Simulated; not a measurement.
AlRu: a sublattice moved along a line

All numbers below come from DFT PBEsol, scalar-relativistic, plane waves, PAW. The runs took a 420 eV cutoff, a Γ-centred 20×20×20 mesh and Gaussian smearing (0.15 eV). No spin polarisation. Energies are free energies at this smearing, counted from the undisturbed cell; pressure is positive in compression.

Reference structure (relaxed at this level; it needn't be the usual structure):

```
Al Ru
1.0
     2.97641    0.00000    0.00000
     0.00000    2.97641    0.00000
     0.00000    0.00000    2.97641
Al Ru
1 1
Cartesian
  0.0000 0.0000 0.0000
  1.4882 1.4882 1.4882
```

Every Ru atom is moved by x along the Cartesian unit vector (0.000, 0.000, 1.000); the cell and all other atoms stay fixed. The cell is metallic on the mesh throughout.

Q: Over the sampled range (-0.1000 to 0.0875), is the undisturbed cell the lowest point?

A: Yes, every other sampled point lies higher.

The scan:

```
  x (Å)  ΔE (meV/cell)
-0.1000           40.4
-0.0500           10.1
 0.0000            0.0
 0.0125            0.6
 0.0250            2.5
 0.0375            5.7
 0.0625           15.8
 0.0750           22.7
 0.0875           30.9
```

Run times: 9 of the runs behind this (PBEsol single point; inputs of 2 atoms) took 2 to 11 s of wall time each (median 7.7 s), on one thread of AMD EPYC 9R45 (Zen 5). Launch command: `dft run input.yaml --threads 1 --pin off --max-ram 2560MiB --backend cpu --events-out ev --progress --plain --runs-dir out`. The hosts were shared with other jobs. The program was a development build.
